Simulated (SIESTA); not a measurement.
The system is BaO.

```
Ba O
1.0
     0.00000    2.75000    2.75000
     2.75000    0.00000    2.75000
     2.75000    2.75000    0.00000
Ba O
1 1
Direct
  0.00000 0.00000 0.00000
  0.50000 0.50000 0.50000
```

Base run:

```yaml
Program: SIESTA 5.4.2
Functional: BLYP
Potentials_or_basis: PseudoDojo 0.4 standard (PBE files)
Basis: DZP (energy shift 0.003 Ry; two zetas on semicore shells; d shell added on Ba)
Grid_cutoff: 800 Ry
Energy_shift: 0.003 Ry
k_mesh: 8 × 8 × 8
Occupations: fermi-dirac, width 0.05 eV
Spin: no spin polarisation
```

Its results: band gap on the k mesh 2.02 eV, direct; pressure 7.7 GPa.

Problem. The run is repeated on the same cell with these changes: functional from BLYP to vdW-DF-cx. What comes out?

Solution. Band gap on the k mesh 1.82 eV, direct; pressure 1.3 GPa.

Caveats: this set's barium file shifts pressures by up to 1 GPa against other sets; the potentials were made for another functional, which shifts forces and pressure; spin-orbit coupling is left out, which moves the levels of the heavy elements; the basis of atomic orbitals isn't converged, which shifts pressures, moduli and gaps.

Wall times with 2 atoms in the input: BLYP band structure, 35 s; vdW-DF-cx band structure, 51 s. They ran on one thread of Intel Xeon 6975P-C (Granite Rapids). Launch command: `siesta < BaO.fdf > BaO.out 2>&1`. This isn't a like-for-like benchmark. The hosts were shared, so the times are rough.
